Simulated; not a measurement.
# Response of B2W to small distortions

```yaml
crystal:
  lattice:
    - [3.02000, 0.00000, 0.00000]
    - [-1.51000, 2.61540, 0.00000]
    - [0.00000, 0.00000, 3.05000]
  atoms:
    - { symbol: B, position: [0.33333, 0.66667, 0.50000] }
    - { symbol: B, position: [0.66667, 0.33333, 0.50000] }
    - { symbol: W, position: [0.00000, 0.00000, 0.00000] }
```

Atoms are numbered in the order listed.

Conventional cell: a = 3.020 Å, b = 3.020 Å, c = 3.050 Å, α = 90.00°, β = 90.00°, γ = 120.00°. Around B (atom 1) lie 3 B at 1.74 Å. Around W (atom 3) lie 12 B at 2.32 Å.

The geometry is COD entry 1510851, unchecked; take it as a test cell.

Spin–orbit coupling is left out, though it moves levels of the heavy atoms by tenths of an eV or more.

All numbers below come from DFT, LDA, all-electron LAPW, scalar-relativistic.

Sampling and basis: a Γ-centred 14×14×12 k mesh, Fermi–Dirac smearing of 0.05 eV, basis error target 0.5 meV/atom, no spin polarisation.

The unchanged cell is at 22.1 GPa.

In a metal, stresses and small energies carry noise from the k mesh.

x, y and z are the Cartesian axes of the cell as listed; fractional coordinates follow a strain, and an engineering shear is twice the off-diagonal strain component.

**Question.** One change gave: energy change +2 meV/atom; stress change (xx, yy, zz, yz, xz, xy) 0.15, 0.13, 0.15, -2.07, -2.07, -1.91 GPa, compression positive; change of the force on B1 (0.014, 0.000, 0.000) eV/Å. Which change was it?
A. equal xy, yz and zx engineering shear strains of -1 %
B. equal xy, yz and zx engineering shear strains of +2 %
C. equal xy, yz and zx engineering shear strains of +1 %
D. equal xy, yz and zx engineering shear strains of -2 %

**Answer.** C. For equal xy, yz and zx engineering shear strains of -2 %: energy change +7 meV/atom; stress change (xx, yy, zz, yz, xz, xy) 0.64, 0.57, 0.55, 4.70, 4.73, 4.36 GPa, compression positive; change of the force on B2 (0.057, -0.002, 0.009) eV/Å. For equal xy, yz and zx engineering shear strains of -1 %: energy change +2 meV/atom; stress change (xx, yy, zz, yz, xz, xy) 0.17, 0.13, 0.15, 2.23, 2.23, 2.07 GPa, compression positive; change of the force on B2 (0.024, 0.000, 0.001) eV/Å. For equal xy, yz and zx engineering shear strains of +2 %: energy change +6 meV/atom; stress change (xx, yy, zz, yz, xz, xy) 0.62, 0.61, 0.51, -4.02, -4.02, -3.66 GPa, compression positive; change of the force on B1 (0.023, 0.001, -0.007) eV/Å.

Cost: 5 timed runs behind this (inputs of 3 atoms) needed 76 s to 5.2 min of wall time each (median 4 min), on one thread of AMD EPYC 7R43 (Zen 3) or Arm Neoverse V1. Launch command: `dft run input.yaml --threads 1 --pin off --max-ram 4096MiB --backend cpu --events-out ev --progress --plain --runs-dir out`. The hosts were shared, so the times are rough. The program was a development build.
